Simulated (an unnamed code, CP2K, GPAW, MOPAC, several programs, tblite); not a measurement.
# Sr₂RhH₅ (I4mm) from semi-empirical methods to plane-wave DFT

Sr₂RhH₅ (I4mm) from a database of computed structures, relaxed with r2SCAN in the unnamed code, was computed with several methods. The symmetry is I4mm (No. 107, tetragonal); a = 5.331 Å, c = 7.748 Å in the conventional setting, 13.76 Å³ an atom. Sr is surrounded by 10 H at 2.67–2.74 Å; H is surrounded by 1 Rh at 1.67 Å and 4 Sr at 2.68–2.74 Å; H is surrounded by 1 Rh at 1.80 Å and 4 Sr at 2.67 Å; Rh is surrounded by 5 H at 1.67–1.80 Å. Calculated for a static, non-magnetic cell.

```cif
data_structure
_symmetry_space_group_name_H-M 'I4mm'
_symmetry_Int_Tables_number 107
_cell_length_a 5.3312
_cell_length_b 5.3312
_cell_length_c 7.7480
_cell_angle_alpha 90.000
_cell_angle_beta 90.000
_cell_angle_gamma 90.000
_cell_volume 220.21
loop_
_atom_site_label
_atom_site_type_symbol
_atom_site_symmetry_multiplicity
_atom_site_Wyckoff_symbol
_atom_site_fract_x
_atom_site_fract_y
_atom_site_fract_z
_atom_site_occupancy
Sr1 Sr 4 b 0.00000 0.50000 0.24942 1
H1 H 8 c 0.72164 0.27836 0.49419 1
H2 H 2 a 0.00000 0.00000 0.23985 1
Rh1 Rh 2 a 0.00000 0.00000 0.00754 1
```

Gaps and times are for a single point on this cell; volume and bulk modulus come from each method's own relaxation or energy curve at fixed shape, which is too stiff where a cell has free coordinates or axes. Times are rough, from shared hosts (Arm Neoverse V1), and each method has its own mesh and cell size. A dagger marks a closed or tiny gap in a crystal that DFT finds insulating: a failure of the method or a wrong SCF state. A double dagger marks a value from a curve with shape and coordinates held. PM7 (MOPAC): levels, charges or heat of formation failed a check of plausibility, so no values are given. PM6 (MOPAC), PM7 (MOPAC), GFN2-xTB (tblite) treat a cluster of cells at its zone centre, which samples few k points: where these miss a band edge, the gap comes out too large for that reason alone. Gaps from k meshes are read at a limited set of points (mesh, symmetry points, PBE's band edges), so each method's own least gap may be somewhat smaller. xTB and the PM methods were fitted mostly to molecules, and can miss a solid's gap by electronvolts. Minimal bases can be far off for gaps. GLLB-SC's gap includes the derivative discontinuity. d marks a direct gap, i an indirect one (no mark: not told apart), a dash a value that wasn't computed or didn't pass its checks.

| method | kind | gap (eV) | own volume (Å³/atom) | bulk modulus (GPa) | atoms computed | processor time |
| --- | --- | --- | --- | --- | --- | --- |
| PM6 (MOPAC) | semi-empirical | 2.80 | – | – | 64 | – |
| light PBE (260 eV, its own mesh) | light plane-wave | 0.59 i | – | – | 8 | 3.9 s |
| PM7 (MOPAC) | semi-empirical | – | – | – | 64 | – |
| GFN2-xTB (tblite) | tight binding | 1.72 | – | – | 64 | – |
| PBE | semilocal | 0.60 i | 13.96 | 63‡ | 8 | 24 s |
| PBE/SZV (CP2K) | small basis | overlap 0.12† | – | – | 8 | – |
| GLLB-SC (GPAW) | model potential | 1.44 | – | – | 8 | – |
| r2SCAN | semilocal | 0.76 i | 13.76 | 67‡ | 8 | 55 s |
| PBE/DZVP (CP2K) | small basis | 0.52 i | 13.90‡ | 67‡ | 8 | – |

Against r2SCAN (0.76 eV) and with closed or daggered gaps left aside, the nearest gap at the points sampled is that of PBE (-0.17 eV) and the farthest that of PM6 (MOPAC) (+2.04 eV). r2SCAN is only a yardstick of convenience: semilocal gaps usually lie below measured ones, which GLLB-SC and hybrids aim to mend.

Volumes against r2SCAN's: PBE +1.4 %.

Runs without a result: GFN1-xTB (tblite) (single point).

The runs are scalar-relativistic, without spin-orbit coupling.
